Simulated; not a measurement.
An input for the program (LaAs):

input.yaml

```yaml
crystal:
  lattice:
    - [0.0, 3.0755, 3.0755]
    - [3.0755, 0.0, 3.0755]
    - [3.0755, 3.0755, 0.0]
  atoms:
    - { symbol: La, position: [0.507104, 0.500198, 0.481995] }
    - { symbol: As, position: [-0.00128, -0.001098, 0.000997] }
hamiltonian:
  xc: blyp
  pseudopotentials: { kind: nc, accuracy: lanthanide_3plus }
kpoints:
  mp_grid: { grid: [6, 6, 6] }
scf:
  occupations: { method: methfessel_paxton, width: 0.1 }
output:
  forces: true
  stress: true
  eigenvalues: true
  bader: false
  populations: intrinsic
basis:
  ecutwfc: "25.7 Ry"
```

Potentials or basis: PseudoDojo 3+ lanthanides.

Command:

```bash
$ dft run input.yaml --threads 1 --pin off --max-ram 2560MiB --backend cpu --events-out ev --progress --plain --runs-dir out
```

Q: Does this run start?

A: The run stopped without a result. It printed:

Output:

```text
Error: no pseudopotential record for La at <dir> Nothing was run.
  By this build's list the table `kind: nc`, `accuracy: lanthanide_3plus` of `hamiltonian.pseudopotentials` has no La in this build's library.
Fix: take La from another table that serves this run, or name a record of your own for La alone.
  `kind`, and `accuracy` or `source` (`level` with this project's own files alone, `core` of norm-conserving files with no table named), under `hamiltonian.pseudopotentials` apply to every element of the deck. For PBE this build's library has files of La, which may not all serve this run, under
    kind: nc       source: dft or spms, or accuracy: standard or stringent
    kind: paw      source: dft or jth, or accuracy: standard or stringent (the limits of `source: dft`: that key's Limitations)
  To change La alone, name a record of the deck's `kind` under `hamiltonian.pseudopotentials.paw`, as `La: <path>` (`python -m dft.pseudopotential add <file.upf> <file.paw>` makes one from a UPF file).
  `python` is the interpreter of the environment that holds the engine's wheel, or a checkout's `.venv/bin/python`.
```

Run time: the run behind this (2 atoms in its input) lasted 0.04 s of wall time on one thread of Arm Neoverse V1, with a peak memory of 0.062 GiB. The host was shared with other jobs. The program was a development build.
